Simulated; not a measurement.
# AgCNO, space group P2_1/m: a scan of one input key

Program: an electronic-structure code through its Python package.

The script, `agcno_edit.py`:
```python
"""Keys set on an Input object, for AgCNO."""

from dataclasses import dataclass
import logging
import sys
import warnings

import dft

logging.basicConfig(stream=sys.stdout, format="[%(levelname)s] %(message)s")
logger = logging.getLogger("agcno")
logger.setLevel(logging.INFO)


@dataclass(frozen=True)
class RunConfig:
    ecut: int = 550
    kgrid: tuple[int, ...] = (6, 4, 4)
    filling: str = "Fixed"
    functional: str = "pbesol"


settings = RunConfig()

warnings.simplefilter("ignore", dft.DeckWarning)

lattice = dft.Lattice.of(
    [3.635048, 0.0, 0.0],
    [0.0, 6.63437, 0.0],
    [-0.375677, 0.0, 5.851928],
)
sites = [
    ("Ag", [0.0, 0.5, 0.0]),
    ("Ag", [0.0, 0.0, 0.0]),
    ("C", [0.704635, 0.75, 0.599285]),
    ("C", [0.295365, 0.25, 0.400715]),
    ("N", [0.158148, 0.25, 0.206377]),
    ("N", [0.841852, 0.75, 0.793623]),
    ("O", [0.431305, 0.25, 0.591828]),
    ("O", [0.568695, 0.75, 0.408172]),
]
structure = dft.Crystal(lattice=lattice)
for symbol, position in sites:
    structure = structure.atom(symbol, position)

setup = structure.calculation()
setup = setup.basis(settings.ecut)
setup = setup.kpoints(*settings.kgrid)
setup = setup.occupations(settings.filling).pseudopotentials("paw")
setup = setup.functional(settings.functional).band_table()
typed = setup.input()
rows = []
for value in [0.0001, 1e-06, 1e-08]:
    edited = typed.set(dft.key.scf.convergence.dr2_threshold, value)
    data = dft.Session.from_dict(edited).plan().execute().report
    rows.append((value, data["free_energy_ev"], data["n_iterations"], len(data["eigenvalues_ev"][0]) if "eigenvalues_ev" in data else 0))
logger.info("  threshold eV            F eV      iterations    bands listed")
for row in rows:
    logger.info(f"{str(row[0]):>14s}  {row[1]:14.5f}  {row[2]:14d}  {row[3]:14d}")
```

```console
$ python agcno_edit.py
[INFO]   threshold eV            F eV      iterations    bands listed
[INFO]         0.0001    -17413.09842               6              41
[INFO]          1e-06    -17413.09842               8              41
[INFO]          1e-08    -17413.09842               9              41
```

Caveats:
- Total energies depend on the potentials; only differences at equal settings carry meaning. A total without «per atom» is that of the whole cell that was run.
- The structure comes from a database of computed cells and needn't be a stable or known phase.
- The whole script took 55 s on 1 thread of Arm Neoverse V1, with other jobs on the host, peak memory 0.62 GiB.
